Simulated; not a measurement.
# Several inputs for S2O5F2

Cell: an entry of the Crystallography Open Database (COD), taken as it stands.

```cif
data_S2O5F2
_symmetry_space_group_name_H-M 'P-42_1c'
_symmetry_Int_Tables_number 114
_cell_length_a 7.5214
_cell_length_b 7.5214
_cell_length_c 9.2610
_cell_angle_alpha 90.000
_cell_angle_beta 90.000
_cell_angle_gamma 90.000
loop_
_atom_site_label
_atom_site_type_symbol
_atom_site_symmetry_multiplicity
_atom_site_Wyckoff_symbol
_atom_site_fract_x
_atom_site_fract_y
_atom_site_fract_z
S S 8 e 0.6717 0.0779 0.1370
O9 O 4 d 0.5000 0.0000 0.2194
O13 O 8 e 0.7064 0.9766 0.0131
O21 O 8 e 0.7935 0.1132 0.2470
F F 8 e 0.5925 0.2538 0.0876
```

One atom of each set is listed.

Reference run. Computed with an electronic-structure code: DFT, PBE, plane waves and PAW, scalar-relativistic, 420 eV cutoff, Γ-centred 3×3×3 k-points, Fermi–Dirac smearing 0.02 eV.

It gives V_zz (10²¹ V/m²) F 23.5 (η 0.10), O9 16.97 (η 0.63), S -10.74 (η 0.35), among others. Each of these runs changes the input as listed (caps on SCF iterations aside):

A. scf.lower_state_search: not typed → standard; basis.xc_grid: not typed → 1
B. hamiltonian.xc: pbe → scan0x

**Question.** Which of these changes matter for the gradients?

**Answer.** 

```csv
run,F V_zz (η),O9 V_zz (η),S V_zz (η),"largest change of a gradient tensor, all atoms",note
A,23.5 (0.10),16.97 (0.63),-10.74 (0.35),0.00,converged
B,–,–,–,–,refused: hamiltonian.xc: unknown variant `scan0x`
```

Run A, the only one that finished, moves no gradient tensor by more than 0.01. Run B holds an unknown functional.

On the reference run: The calculated pressure of 8 GPa (PBE) comes largely from the unrelaxed atoms: it is 1.8 GPa once they are relaxed in the same cell. The largest force is 1.9 eV/Å, so the atoms aren't at the calculated equilibrium and relaxing them would move these values.
